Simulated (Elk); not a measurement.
Eigenvalues along a path: ScB2

```
cell (Å)
  3.1500 0.0000 0.0000
  -1.5750 2.7280 0.0000
  0.0000 0.0000 3.5200
atom  nuclear charge  fractional position
  1  21.00  0.0000 0.0000 0.0000
  2  5.00  0.3333 0.6667 0.5000
  3  5.00  0.6667 0.3333 0.5000
```

The cell is entry 1510831 of the Crystallography Open Database, unrelaxed.

Level of theory: DFT with PBE, scalar-relativistic, in Elk 11.2.3 (with local patches); a Γ-centred 11×11×9 k mesh, Fermi–Dirac smearing of 0.054 eV, R·Kmax = 7.5, lmax = 8, sphere radii Sc 2.17, B 1.63 bohr, no spin polarisation. all-electron APW+lo with Dirac cores.

Elk's basis wasn't converged run by run.

Path points, in fractions of the reciprocal vectors: Γ (0.000, 0.000, 0.000), M (0.500, 0.000, 0.000), K (0.333, 0.333, 0.000), A (0.000, 0.000, 0.500), L (0.500, 0.000, 0.500), H (0.333, 0.333, 0.500). Levels in eV from the Fermi level; bands 5 to 13, counted from the lowest band of the run. The gap is zero.

```
# k(1/Å) point b5 b6 b7 b8 b9 b10 b11 b12 b13
0.000 Γ -11.65 -1.64 -0.95 -0.95 -0.46 4.02 4.02 4.78 4.78
0.154 - -11.57 -1.66 -1.23 -0.99 -0.40 3.99 4.11 4.47 4.56
0.307 - -11.33 -1.97 -1.73 -1.11 -0.24 3.90 3.90 4.28 4.34
0.461 - -10.94 -2.95 -1.82 -1.29 -0.08 3.49 3.78 4.19 4.54
0.614 - -10.42 -4.03 -1.89 -1.51 -0.04 3.47 3.64 4.30 4.51
0.768 - -9.77 -5.12 -1.93 -1.72 -0.17 3.51 3.89 4.19 4.53
0.921 - -9.01 -6.19 -1.94 -1.88 -0.34 3.42 3.82 4.54 4.78
1.075 - -8.15 -7.20 -1.96 -1.95 -0.45 3.36 3.60 4.94 5.09
1.152 M -7.77 -7.61 -1.97 -1.95 -0.47 3.36 3.57 4.96 5.18
1.225 - -7.75 -7.59 -2.15 -1.93 -0.31 2.89 4.05 4.88 5.17
1.373 - -7.66 -7.44 -3.03 -1.79 0.47 1.85 4.42 5.04 5.22
1.521 - -7.48 -7.17 -4.06 -1.51 0.91 1.37 3.85 4.77 6.38
1.669 - -7.21 -6.85 -5.04 -1.10 0.10 2.26 3.34 4.38 7.38
1.816 K -6.84 -6.84 -5.54 -0.56 -0.56 2.94 2.94 4.10 7.95
1.973 - -7.59 -6.35 -5.14 -1.11 0.13 2.66 2.76 4.55 7.68
2.129 - -8.48 -5.74 -4.42 -1.50 0.92 2.15 2.55 5.13 7.24
2.286 - -9.32 -5.03 -3.60 -1.74 1.50 1.77 2.60 5.22 6.49
2.442 - -10.05 -4.21 -2.76 -1.84 0.89 2.60 2.81 4.83 5.76
2.599 - -10.66 -3.31 -1.99 -1.84 0.37 3.17 3.28 4.37 5.12
2.755 - -11.14 -2.39 -1.78 -1.40 -0.04 3.65 3.72 4.18 4.60
2.912 - -11.47 -1.70 -1.56 -1.07 -0.31 3.94 4.20 4.24 4.36
3.068 - -11.63 -1.64 -1.02 -0.96 -0.45 4.02 4.05 4.69 4.71
3.146 Γ -11.65 -1.64 -0.95 -0.95 -0.46 4.02 4.02 4.78 4.78
3.221 - -11.63 -1.83 -0.93 -0.93 -0.28 3.95 3.95 4.75 4.75
3.369 - -11.48 -2.72 -0.82 -0.82 0.53 3.49 3.49 4.48 4.48
3.518 - -11.20 -3.70 -0.60 -0.60 1.36 2.94 2.94 4.00 4.00
3.667 - -10.83 -4.61 -0.29 -0.29 2.11 2.47 2.47 3.42 3.42
3.816 - -10.44 -5.36 0.07 0.07 2.14 2.14 2.70 2.84 2.84
3.964 - -10.18 -5.81 0.35 0.35 1.97 1.97 2.43 2.43 3.03
4.039 A -10.14 -5.87 0.39 0.39 1.95 1.95 2.37 2.37 3.08
4.116 - -10.13 -5.84 0.21 0.26 2.08 2.10 2.30 2.39 3.09
4.269 - -10.05 -5.63 -0.72 -0.41 1.84 2.56 2.69 2.89 3.18
4.423 - -9.88 -5.23 -1.88 -1.14 1.16 2.90 3.26 3.36 3.81
4.576 - -9.63 -4.67 -3.04 -1.78 0.45 3.36 3.59 3.74 4.65
4.730 - -9.30 -4.14 -4.00 -2.29 -0.21 3.85 3.92 4.19 5.31
4.883 - -8.90 -5.12 -3.29 -2.66 -0.80 4.08 4.49 4.64 5.76
5.037 - -8.49 -5.87 -2.89 -2.61 -1.33 4.23 4.94 5.13 6.00
5.190 L -8.29 -6.20 -2.96 -2.16 -1.71 4.28 5.12 5.55 5.88
5.338 - -8.23 -6.22 -3.14 -2.09 -1.71 4.30 5.17 5.56 5.88
5.486 - -8.06 -6.30 -3.55 -1.90 -1.71 4.34 5.33 5.58 5.87
5.634 - -7.77 -6.50 -3.98 -1.69 -1.68 4.41 5.60 5.63 5.85
5.781 - -7.37 -6.88 -4.22 -1.64 -1.56 4.46 5.71 5.80 5.96
5.855 H -7.12 -7.12 -4.25 -1.59 -1.59 4.47 5.76 5.76 6.18
5.934 - -7.41 -6.83 -4.22 -1.69 -1.51 4.45 5.69 5.82 5.94
6.090 - -8.00 -6.16 -4.01 -2.13 -1.29 4.34 5.49 5.49 5.91
6.246 - -8.55 -5.37 -3.63 -2.79 -0.96 4.12 5.00 5.19 5.89
6.403 - -9.04 -4.47 -3.55 -3.11 -0.50 3.83 4.46 4.79 5.57
6.559 - -9.44 -4.28 -3.47 -2.46 0.09 3.48 3.94 4.32 4.94
6.716 - -9.75 -4.93 -2.39 -1.71 0.77 3.09 3.54 3.78 4.13
6.872 - -9.97 -5.44 -1.27 -0.89 1.49 2.71 3.15 3.26 3.28
7.029 - -10.10 -5.76 -0.21 -0.08 2.11 2.42 2.43 2.46 3.13
7.185 A -10.14 -5.87 0.39 0.39 1.95 1.95 2.37 2.37 3.08
```

Run time: the Elk run behind this (3 atoms in its input) took 45 s (wall time) on one thread of Arm Neoverse V1. Command: `OMP_NUM_THREADS=1 elk`. The host was shared, so the time is rough.
